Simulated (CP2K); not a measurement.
BeSe under changes of volume

One of the cells (16.290 Å³/atom); the others are scaled copies at fixed shape and fractional positions:

```xyz
2
Lattice="3.5850 0.0000 0.0000 1.7925 3.1047 0.0000 1.7925 1.0349 2.9272" Properties=species:S:1:pos:R:3 pbc="T T T"
Se    5.3775    3.1047    2.1954
Be    0.0000    0.0000    0.0000
```

```yaml
Program: CP2K 2026.2
Functional: PBE
Potentials_or_basis: POTENTIAL_UZH Se GTH-PBE-q6, Be GTH-PBE-q4; TZVP-MOLOPT-PBE-GTH basis
Density_cutoff: 11565 eV
k_mesh: 9 × 9 × 9
Occupations: fermi-dirac, width 0.05 eV
Spin: no spin polarisation
```

```tsv
volume (Å³/atom)	energy over the lowest point (meV/atom)	pressure (GPa)	gap on the mesh (eV)
15.313	91.20	14.1	3.30
15.639	65.08	11.6	3.36
15.965	43.86	9.3	3.42
16.290	?	?	?
16.616	14.44	5.3	3.52
16.942	5.50	3.5	3.57
17.268	0.00	1.9	3.62
```

**Question.** What does the run at 16.290 Å³/atom give?

**Answer.** Energy over the lowest point 27.11 meV/atom; pressure 7.2 GPa; gap on the mesh 3.47 eV.

Worked out: A Birch-Murnaghan fit of order 3 (a polynomial in V^(-2/3)) to the other rows has its minimum at 17.69 Å³/atom, just outside them, with B0 = V·E''(V) = 75 GPa and B' = 3.6. It gives 27.13 meV/atom at 16.290 Å³/atom, against the run's 27.11, and -dE/dV = 7.2 GPa, against 7.2. A straight line through the other rows of the gap, of slope 2.64 eV per unit of ln V, gives 3.47 eV, against the run's 3.47.

Energies are extrapolated to zero smearing.

Caveats: an odd mesh through Γ misses points on the zone boundary, where band edges often lie; the basis of atomic orbitals isn't converged, which shifts pressures, moduli and gaps. Spin-orbit coupling on Se is left out.

Time and hardware: 7 timed runs behind this (PBE single point; inputs of 2 atoms) needed 16 to 21 s of wall time each (median 17 s), on one thread of Arm Neoverse V1. Launch command: `OMP_NUM_THREADS=1 cp2k.psmp -i bese_eos.inp -o bese_eos.out`. The hosts were shared, so the times are rough.
